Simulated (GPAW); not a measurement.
# CoO (Fm-3m) in GPAW: settings compared, part 2 of 2

GPAW 26.7.0. Earlier steps stand in the parts before.

### 3 Relaxation of cell and atoms, PBEsol+D3, collinear spin, ferromagnetic start

Input file run.py:

```python
from ase import Atoms
from ase.calculators.mixing import SumCalculator
from ase.filters import FrechetCellFilter
from ase.io import write
from ase.optimize import BFGS
from dftd3.ase import DFTD3
from gpaw import GPAW, PW, setup_paths

setup_paths.insert(0, '.')

atoms = Atoms(['Co', 'O'],
              cell=[[0.0, 2.1315, 2.1315],
                    [2.1315, 0.0, 2.1315],
                    [2.1315, 2.1315, 0.0]],
              scaled_positions=[[0.0, 0.0, 0.0],
                                [0.5, 0.5, 0.5]],
              pbc=True)
atoms.set_initial_magnetic_moments([2.0, 0.0])

calc = GPAW(mode=PW(800),
            xc='PBEsol',
            kpts={'size': (9, 9, 9), 'gamma': True},
            occupations={'name': 'fermi-dirac', 'width': 0.05},
            nbands=17,
            convergence={'density': 1e-05, 'forces': 0.0001},
            maxiter=150,
            txt='gpaw.txt')
atoms.calc = SumCalculator([calc, DFTD3(method='pbesol', damping='d3zero')])
opt = BFGS(FrechetCellFilter(atoms), trajectory='relax.traj', logfile='-')
done = opt.run(fmax=0.02, steps=60)
calc.write('gs.gpw')
write('result.traj', atoms)
print('Converged:', done)
print('Cell:', atoms.cell.cellpar().round(4))
print('Volume:', round(atoms.get_volume(), 4))
print(atoms.get_scaled_positions().round(5))
```

Potentials or basis: PAW data sets generated in the run's folder for this functional, pw.

Started as:

```sh
> gpaw-setup -f PBEsol Co O
> OMP_NUM_THREADS=1 python run.py
```

gpaw.txt:

```text
__  _  _
 | _ |_)|_||  |
 |__||  | ||/\| - 26.7.0

Input parameters:
  mode=PW(ecut=800.0),
  convergence={'density': 1e-05, 'forces': 0.0001},
  kpts=MonkhorstPack(size=(9, 9, 9), gamma=True),
  maxiter=150,
  nbands=17,
  occupations=Occupations(name='fermi-dirac', width=0.05),
  xc=XC(name='PBEsol')

Diagonalizing LCAO Hamiltonian
Converting LCAO to pw mode

              O

       Co

Atoms  # Å, Bohr magnetons
|   | symbol |        x |        y |        z |    initial magnetic moments |
|---|--------|----------|----------|----------|-----------------------------|
| 0 |     Co | 0.000000 | 0.000000 | 0.000000 | ( 0.0000,  0.0000,  2.0000) |
| 1 |      O | 2.131500 | 2.131500 | 2.131500 | ( 0.0000,  0.0000,  0.0000) |

Unit cell  # Å
| periodic |        x |        y |        z |  lengths |    angles |
[... 1130 lines left out ...]
|---|--------|-----------|-----------|----------|-----------------------------|
| 0 |     Co | -0.000000 | -0.000000 | 0.000000 | ( 0.0000,  0.0000,  2.5188) |
| 1 |      O |  2.125601 |  2.125601 | 2.125601 | ( 0.0000,  0.0000,  0.2434) |

Unit cell  # Å
| periodic |        x |         y |        z |  lengths |    angles |
|----------|----------|-----------|----------|----------|-----------|
|      yes | 0.000000 |  2.125601 | 2.125601 | 3.006054 | 60.000000 |
|      yes | 2.125601 | -0.000000 | 2.125601 | 3.006054 | 60.000000 |
|      yes | 2.125601 |  2.125601 | 0.000000 | 3.006054 | 60.000000 |

Number of symmetries: 48
Symmetry operations  # r_c * U_cc + t_c -> r_c
|    | kind |            matrix            |
|----|------|------------------------------|
|  0 |  σ   |  1, 0, 0,  1, 0,-1,  1,-1, 0 |
|  1 |  C2  |  1, 0, 0,  1,-1, 0,  1, 0,-1 |
|  2 |  E   |  1, 0, 0,  0, 1, 0,  0, 0, 1 |
|  3 |  σ   |  1, 0, 0,  0, 0, 1,  0, 1, 0 |
|  4 |  C4  |  1, 0,-1,  1, 0, 0,  1,-1, 0 |
|  5 |  S6  |  1, 0,-1,  1,-1, 0,  1, 0, 0 |
|  6 |  σ   |  1, 0,-1,  0, 1,-1,  0, 0,-1 |
|  7 |  C3  |  1, 0,-1,  0, 0,-1,  0, 1,-1 |
|  8 |  S6  |  1,-1, 0,  1, 0, 0,  1, 0,-1 |
[... 234 lines left out ...]
No gap
No difference between direct/indirect transitions

Stress tensor  # eV/Ang^3
|         x |        y |         z |
|-----------|----------|-----------|
|  0.054975 | 0.000000 | -0.000000 |
|  0.000000 | 0.054975 |  0.000000 |
| -0.000000 | 0.000000 |  0.054975 |

Forces  # eV/Ang
|       x |       y |        z |
|---------|---------|----------|
| 0.00000 | 0.00000 |  0.00000 |  # Co   0
| 0.00000 | 0.00000 | -0.00000 |  # O    1

# Writing to gs.gpw (mode='')
```

stdout:

```text
Step          Energy          fmax
BFGS:    0      -15.653098        0.768716
BFGS:    1      -15.637285        0.726222
BFGS:    2      -15.662292        0.053131
BFGS:    3      -15.662285        0.161856
BFGS:    4      -15.662302        0.005680
Converged: True
Cell: [ 3.0061  3.0061  3.0061 60.     60.     60.    ]
Volume: 19.2077
[[0.  0.  0. ]
 [0.5 0.5 0.5]]
```

Results:

| Quantity | Value |
| --- | --- |
| Free energy | -15.6785 eV |
| Relaxed volume | 9.60 Å³/atom |
| Relaxed cell | a = 3.006 Å, b = 3.006 Å, c = 3.006 Å, α = 60.00°, β = 60.00°, γ = 60.00° |
| Space group after relaxing (to 0.05 Å) | Fm-3m (No. 225) |
| Energy gained by relaxing | 4.6 meV/atom |
| Ionic steps | 5 |
| Pressure after relaxing | -0.1 GPa |
| Band gap on the k mesh | none (metal or under the smearing width) |
| Net moment | 2.93 μB per cell |
| Site moments | Co +2.52; O +0.24 μB |
| Dispersion energy per atom | -0.147 eV |

The path:
| step | energy change (eV) | largest force (eV/Å) | pressure (GPa) | volume (Å³) |
| --- | --- | --- | --- | --- |
| 1 | 0.0000 | 0.0000 | -12.72 | 19.37 |
| 2 | 0.0158 | 0.0000 | 12.21 | 19.05 |
| 3 | -0.0092 | 0.0000 | 0.89 | 19.20 |
| 4 | -0.0092 | 0.0000 | -2.70 | 19.22 |
| 5 | -0.0092 | 0.0000 | -0.09 | 19.21 |

Final structure:
```yaml
crystal:
  lattice:
    - [0.00000, 2.12560, 2.12560]
    - [2.12560, 0.00000, 2.12560]
    - [2.12560, 2.12560, 0.00000]
  atoms:
    - { symbol: Co, position: [0.00000, 0.00000, 0.00000] }
    - { symbol: O, position: [0.50000, 0.50000, 0.50000] }
```

Caveat: each step starts from the last one's moments, so a moment once lost doesn't come back; the real-space grid changes only in steps as the cell moves; a cell with one magnetic atom can't hold antiferromagnetic order, which such compounds often take; semilocal functionals often make such compounds metallic where correlation or magnetic order opens a gap, which also shifts bond lengths; pairwise dispersion overbinds metals, which lowers pressure and volume. With open d or f shells a metallic result of PBEsol can be an artefact of self-interaction; +U or a hybrid may open a gap.

### 4 Relaxation of cell and atoms, PBEsol+D3(BJ), collinear spin, ferromagnetic start

run.py, as its differences from that of step 3:

```diff
@@ -27,3 +27,3 @@
             txt='gpaw.txt')
-atoms.calc = SumCalculator([calc, DFTD3(method='pbesol', damping='d3zero')])
+atoms.calc = SumCalculator([calc, DFTD3(method='pbesol', damping='d3bj')])
 opt = BFGS(FrechetCellFilter(atoms), trajectory='relax.traj', logfile='-')
```

Started as:

```sh
> gpaw-setup -f PBEsol Co O
> OMP_NUM_THREADS=1 python run.py
```

It converged, with:

| Item | Value |
| --- | --- |
| Free energy | -15.8042 eV |
| Relaxed volume | 8.95 Å³/atom |
| Relaxed cell | a = 2.936 Å, b = 2.936 Å, c = 2.936 Å, α = 60.00°, β = 60.00°, γ = 60.00° |
| Space group after relaxing (to 0.05 Å) | Fm-3m (No. 225) |
| Energy gained by relaxing | -0.9 meV/atom |
| Ionic steps | 9 |
| Pressure after relaxing | 0.0 GPa |
| Band gap on the k mesh | none (metal or under the smearing width) |
| Net moment | 2.73 μB per cell |
| Site moments | Co +2.37; O +0.21 μB |
| Dispersion energy per atom | -0.199 eV |

Step by step:
```tsv
step	energy change (eV)	largest force (eV/Å)	pressure (GPa)	volume (Å³)
1	0.0000	0.0000	-13.59	19.37
2	0.0368	0.0000	9.44	19.03
3	-0.0039	0.0000	35.18	19.17
4	-0.0011	0.0000	-13.40	19.35
5	-0.0052	0.0000	-12.08	19.30
6	0.0298	0.0000	-9.10	18.84
7	0.0056	0.0000	3.58	17.62
8	0.0017	0.0000	-0.42	17.94
9	0.0017	0.0000	-0.01	17.90
```

Final structure:
```
CELL_PARAMETERS angstrom
0.00000 2.07636 2.07636
2.07636 0.00000 2.07636
2.07636 2.07636 0.00000
ATOMIC_POSITIONS crystal
Co 0.00000 0.00000 0.00000
O 0.50000 0.50000 0.50000
```

Levels at points of the mesh, in eV from the Fermi level:
Spin up:
```
           k point  band 7  band 8  band 9  band 10  band 11  band 12
(0.00, 0.00, 0.00)   -3.21   -3.21   -3.21     1.13    16.74    18.36
```
Spin down:
```
           k point  band 4  band 5  band 6  band 7  band 8  band 9
(0.00, 0.00, 0.00)   -3.15   -1.31   -1.31   -1.31   -0.28   -0.28
```

Caveat: each step starts from the last one's moments, so a moment once lost doesn't come back; the real-space grid changes only in steps as the cell moves; a cell with one magnetic atom can't hold antiferromagnetic order, which such compounds often take; semilocal functionals often make such compounds metallic where correlation or magnetic order opens a gap, which also shifts bond lengths; pairwise dispersion overbinds metals, which lowers pressure and volume.

### 5 Relaxation of cell and atoms, PBEsol+D3(BJ)+ATM, collinear spin, ferromagnetic start

run.py, as its differences from that of step 4:

```diff
@@ -27,3 +27,3 @@
             txt='gpaw.txt')
-atoms.calc = SumCalculator([calc, DFTD3(method='pbesol', damping='d3bj')])
+atoms.calc = SumCalculator([calc, DFTD3(damping='d3bj', params_tweaks=dict(method='pbesol', atm=True))])
 opt = BFGS(FrechetCellFilter(atoms), trajectory='relax.traj', logfile='-')
```

Started as:

```sh
> gpaw-setup -f PBEsol Co O
> OMP_NUM_THREADS=1 python run.py
```

It converged, with:

* Free energy: -15.7752 eV
* Relaxed volume: 9.61 Å³/atom
* Relaxed cell: a = 3.007 Å, b = 3.007 Å, c = 3.007 Å, α = 60.00°, β = 60.00°, γ = 60.00°
* Space group after relaxing (to 0.05 Å): Fm-3m (No. 225)
* Energy gained by relaxing: 4.4 meV/atom
* Ionic steps: 6
* Pressure after relaxing: -0.1 GPa
* Band gap on the k mesh: none (metal or under the smearing width)
* Net moment: 2.93 μB per cell
* Site moments: Co +2.52; O +0.24 μB
* Dispersion energy per atom: -0.196 eV

Step by step:
| step | energy change (eV) | largest force (eV/Å) | pressure (GPa) | volume (Å³) |
| --- | --- | --- | --- | --- |
| 1 | 0.0000 | 0.0000 | -12.92 | 19.37 |
| 2 | 0.0287 | 0.0000 | 16.41 | 19.05 |
| 3 | -0.0087 | 0.0000 | -2.29 | 19.22 |
| 4 | -0.0084 | 0.0000 | 5.85 | 19.20 |
| 5 | -0.0088 | 0.0000 | -0.41 | 19.22 |
| 6 | -0.0088 | 0.0000 | -0.07 | 19.22 |

Final structure:
```
Co O
1.0
     0.00000    2.12595    2.12595
     2.12595    0.00000    2.12595
     2.12595    2.12595    0.00000
Co O
1 1
Cartesian
  0.0000 0.0000 0.0000
  2.1260 2.1260 2.1260
```

Levels at points of the mesh, in eV from the Fermi level:
Spin up:
```csv
k point,band 7,band 8,band 9,band 10,band 11,band 12
"(0.00, 0.00, 0.00)",-3.18,-3.18,-3.18,0.73,16.52,17.78
```
Spin down:
```csv
k point,band 2,band 3,band 4,band 5,band 6,band 7,band 8,band 9,band 10,band 11
"(0.00, 0.00, 0.00)",-2.75,-2.75,-2.75,-1.14,-1.14,-1.14,-0.14,-0.14,1.29,16.44
```

Caveat: each step starts from the last one's moments, so a moment once lost doesn't come back; the real-space grid changes only in steps as the cell moves; a cell with one magnetic atom can't hold antiferromagnetic order, which such compounds often take; semilocal functionals often make such compounds metallic where correlation or magnetic order opens a gap, which also shifts bond lengths; pairwise dispersion overbinds metals, which lowers pressure and volume.

### 6 Summary

| level | gap on the mesh (eV) | pressure (GPa) | moment (μB) | relaxed volume (Å³/atom) |
| --- | --- | --- | --- | --- |
| PBEsol | none | 0.3 | 2.76 | 9.09 |
| PBEsol+D3 | none | -0.1 | 2.93 | 9.60 |
| PBEsol+D3(BJ) | none | 0.0 | 2.73 | 8.95 |
| PBEsol+D3(BJ)+ATM | none | -0.1 | 2.93 | 9.61 |

Alike in all rows: task relaxation of cell and atoms; potentials or basis PAW data sets generated in the run's folder for this functional, pw; spin collinear, ferromagnetic start; cell relaxed; k mesh 9 × 9 × 9; cutoff (eV) 800; smearing fermi-dirac 0.05 eV.

Caveats: each step starts from the last one's moments, so a moment once lost doesn't come back; the real-space grid changes only in steps as the cell moves; a cell with one magnetic atom can't hold antiferromagnetic order, which such compounds often take; semilocal functionals often make such compounds metallic where correlation or magnetic order opens a gap, which also shifts bond lengths; pairwise dispersion overbinds metals, which lowers pressure and volume (some runs).

Absolute energies hang on the potentials; compare differences alone.
